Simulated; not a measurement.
# Na2Te under changes of volume

One of the cells (32.605 Å³/atom); the others are scaled copies at fixed shape and fractional positions:

```
Te Na
1.0
     0.00000    3.65700    3.65700
     3.65700    0.00000    3.65700
     3.65700    3.65700    0.00000
Te Na
1 2
Cartesian
  0.0000 0.0000 0.0000
  5.4855 5.4855 5.4855
  1.8285 1.8285 1.8285
```

| Item | Value |
| --- | --- |
| Program | unnamed code |
| Functional | r2SCAN |
| Potentials or basis | built-in PAW |
| Cutoff | 500 eV (not typed: the program's choice for these potentials) |
| k mesh | 6 × 6 × 6 |
| Occupations | fermi-dirac, width 0.05 eV |
| Spin | no spin polarisation |

```tsv
volume (Å³/atom)	energy over the lowest point (meV/atom)	pressure (GPa)	gap on the mesh (eV)
30.649	4.76	1.1	2.81
31.301	1.40	0.6	2.74
31.953	0.00	0.1	2.68
32.605	0.37	-0.3	2.63
33.257	2.31	-0.7	2.57
33.909	5.67	-1.0	2.52
34.561	?	?	?
```

Task: What does the run at 34.561 Å³/atom give?

Result: Energy over the lowest point 10.31 meV/atom; pressure -1.3 GPa; gap on the mesh 2.47 eV.

Worked out: A Birch-Murnaghan fit of order 3 (a polynomial in V^(-2/3)) to the other rows has its minimum at 32.13 Å³/atom with B0 = V·E''(V) = 21 GPa and B' = 4.4. It gives 10.30 meV/atom at 34.561 Å³/atom, against the run's 10.31, and -dE/dV = -1.3 GPa, against -1.3. A straight line through the other rows of the gap, of slope -2.84 eV per unit of ln V (its deformation potential), extrapolates to 2.46 eV, against the run's 2.47.

Energies are extrapolated to zero smearing.

Caveats: spin-orbit coupling is left out, which moves the levels of the heavy elements; the PAW data sets come from PBE, with cores solved anew for the run's functional, which leaves a small shift of forces and pressure.

Timing: 7 timed runs behind this (r2SCAN single point; inputs of 3 atoms) took 3 to 3.8 s of wall time each (median 3.1 s), on 2 threads of Arm Neoverse V1. Launch command: `dft run input.yaml --threads 2 --pin off --max-ram 5632MiB --backend cpu --events-out ev --progress --plain --runs-dir out`. The hosts were shared, so the times are rough. The program was a development build.
